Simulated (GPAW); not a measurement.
Wanted: an ASE script for a GPAW 26.7.0 run.

* Task: equation of state
* Functional: PBEsol
* Potentials or basis: PAW data sets generated in the run's folder for this functional
* Cutoff: 800 eV
* Basis: pw
* k mesh: 6 × 6 × 6
* Occupations: fermi-dirac, width 0.05 eV
* Spin: no spin polarisation
* Maxiter: 150
* Eos scales: [0.94, 0.96, 0.98, 1.0, 1.02, 1.04, 1.06]

The system is BaPbO3.

```xyz
5
Lattice="4.3622 0.0000 0.0000 0.0000 4.3622 0.0000 0.0000 0.0000 4.3622" Properties=species:S:1:pos:R:3 pbc="T T T"
Pb    0.0000    0.0000    0.0000
Ba    2.1811    2.1811    2.1811
O     2.1811    0.0000    0.0000
O     0.0000    0.0000    2.1811
O     0.0000    2.1811    0.0000
```

The cell comes from a database or a generator and needn't be the stable form of this composition.

These files were run (other wordings do the same):

run.py

```python
from ase import Atoms
from ase.eos import EquationOfState
from ase.io import Trajectory
from ase.units import GPa
from gpaw import GPAW, PW, setup_paths

setup_paths.insert(0, '.')

atoms = Atoms(['Pb', 'Ba', 'O', 'O', 'O'],
              cell=[[4.362221, 0.0, 0.0],
                    [0.0, 4.362221, 0.0],
                    [0.0, 0.0, 4.362221]],
              scaled_positions=[[0.0, 0.0, 0.0],
                                [0.5, 0.5, 0.5],
                                [0.5, 0.0, 0.0],
                                [0.0, 0.0, 0.5],
                                [0.0, 0.5, 0.0]],
              pbc=True)

traj = Trajectory('eos.traj', 'w')
volumes, energies = [], []
for x in [0.94, 0.96, 0.98, 1.0, 1.02, 1.04, 1.06]:
    a = atoms.copy()
    a.set_cell(atoms.cell * x**(1 / 3), scale_atoms=True)
    calc = GPAW(mode=PW(800),
                xc='PBEsol',
                kpts={'size': (6, 6, 6), 'gamma': True},
                occupations={'name': 'fermi-dirac', 'width': 0.05},
                nbands=36,
                convergence={'density': 1e-05, 'energy': 1e-05},
                maxiter=150,
                txt=f'eos-{x:.2f}.txt')
    a.calc = calc
    energies.append(a.get_potential_energy(force_consistent=True))
    volumes.append(a.get_volume())
    p = -a.get_stress()[:3].mean() / GPa
    calc.write(f'eos-{x:.2f}.gpw')
    traj.write(a)
    print(f'{x:.2f} {volumes[-1]:10.4f} A^3 {energies[-1]:14.6f} eV {p:9.3f} GPa', flush=True)

v0, e0, B = EquationOfState(volumes, energies, eos='birchmurnaghan').fit()
print(f'V0 = {v0:.4f} A^3, E0 = {e0:.6f} eV, B0 = {B / GPa:.2f} GPa')
```

Potentials or basis: PAW data sets generated in the run's folder for this functional, pw.

Command:

```console
$ gpaw-setup -f PBEsol Ba O Pb
$ OMP_NUM_THREADS=1 python run.py
```

Results of the run:

```json
{
  "Equilibrium volume": "15.64 Å³/atom (rough: see the caveat)",
  "Bulk modulus": "112 GPa (rough)"
}
```

Caveat: the minimum lies near or beyond the end of the volumes run.

Wall time 5.7 min on 1 thread of Arm Neoverse V2, on a shared host, peak memory 0.42 GiB.
